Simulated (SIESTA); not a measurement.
Runs of SIESTA 5.4.2 on CuO (Tenorite). The structure is monoclinic, space group C2/c (No. 15). Conventional cell: a = 4.684 Å, b = 3.423 Å, c = 5.129 Å, α = 90.00°, β = 99.54°, γ = 90.00°. Cu (site symmetry -1) is surrounded by 4 O at 1.95 to 1.96 Å. O (site symmetry 2) has 4 Cu at 1.95 to 1.96 Å as nearest neighbours. 

```tsv
task	level	potentials or basis	cell	k mesh	force tolerance	broadening (eV)	window to (eV)	optical mesh offset	energy shift	gap on the mesh (eV)	pressure (GPa)	largest force (eV/Å)
relaxation of cell and atoms	PBE	PseudoDojo 0.4 standard (PBE files), TZP (energy shift 0.01 Ry)	relaxed	10 × 10 × 5	0.01 eV/Å	-	-	-	0.01 Ry	none	0.0	0.01
band structure	PBE	PseudoDojo 0.4 standard (PBE files), DZ (energy shift 0.01 Ry)	as given	10 × 10 × 5	-	-	-	-	0.01 Ry	none	(b)	0.21
optical spectrum	PBE	PseudoDojo 0.4 standard (PBE files), DZP (energy shift 0.002 Ry)	as given	8 × 8 × 4	-	0.1 eV	40 eV	true	0.002 Ry	none	7.0	0.08
band structure	PBE	PseudoDojo 0.4 standard (PBE files), TZDP (energy shift 0.01 Ry)	as given	10 × 10 × 5	-	-	-	-	0.01 Ry	none	4.7	(a)
```

Alike in all rows: no spin polarisation; smearing fermi-dirac 0.05 eV; grid cutoff 800 Ry.

Question: Estimate the missing entries.

Answer: (a) 0.13; (b) -7.0.

Caveats: semicore shells carry a single zeta, which can move pressures by several GPa and volumes by a few percent; the basis of atomic orbitals isn't converged, which shifts pressures, moduli and gaps; the run has no spin polarisation; semilocal functionals often make such compounds metallic where correlation or magnetic order opens a gap, which also shifts bond lengths; the basis has no polarisation orbitals (some runs); the basis holds too few empty states to meet the f-sum rule, so the spectrum is short of weight at high energy (some runs).

A k mesh can miss the band edges.

A gap of «none» marks a metal or a gap under the smearing width.

Not every run made on this cell is shown here.

Run times: 4 timed runs behind this (inputs of 4 atoms) needed 17 s to 14 min of wall time each, on one thread of various Arm Neoverse and Intel Xeon processors. For example: PBE band structure (2 runs), 17 to 66 s each; PBE cell relaxation, 14 min. Each time covers all that its run computed. The hosts were shared with other jobs.
